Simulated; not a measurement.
Zr₃Ag: pressure against volume

Zr₃Ag, Pm-3m, a = 4.398 Å. The structure is a COD entry; whether it is the stable form wasn't checked. The program: r2SCAN, PAW, 500 eV, Γ-centred 10×10×10 mesh on 4 atoms, Gaussian smearing 0.10 eV; no spin polarisation. Shape and atoms are relaxed at each volume; pressure is positive in compression.

| V (Å³/atom) | P (GPa) |
| --- | --- |
| 19.985 | 7.08 |
| 20.623 | ? |
| 21.261 | 0.01 |
| 21.899 | -2.79 |
| 22.537 | -5.20 |

Q: Take V0 = 21.261 Å³/atom, count pressures from its P0 = 0.01 GPa, fit the third-order Birch–Murnaghan form to the other rows, and predict the missing pressure.

A: With the Eulerian strain f = ½[(V0/V)^(2/3) − 1] and y = (P − P0)/[3f(1 + 2f)^(5/2)], the form is the line y = B0 + 1.5 B0 (B0′ − 4) f. Rows (f, y): 0.02106, 100.9; -0.00976, 100.5; -0.01906, 100.4. Means f = -0.002587, y = 100.60; Σ(Δf)² = 0.0008820, ΣΔfΔy = 0.01111; the slope is their ratio. y = 100.6 + 12.59 f GPa, so B0 = 100.6 GPa and B0′ = 4 + 2 × (12.59)/(3 × 100.6) = 4.08. At V = 20.623, f = 0.01026, y = 100.73 and P = 3.27 GPa. The run gave 3.27 GPa, the same to the digits shown.

Wall time of the runs with 4 atoms in the input, where recorded: r2SCAN fixed-volume relaxation (4 runs), 80 s to 2 min each; r2SCAN cell relaxation, 5.7 min. They ran on one thread of Arm Neoverse V1. The times give a sense of scale, and aren't a controlled comparison. The hosts were shared with other jobs. The program was a development build.
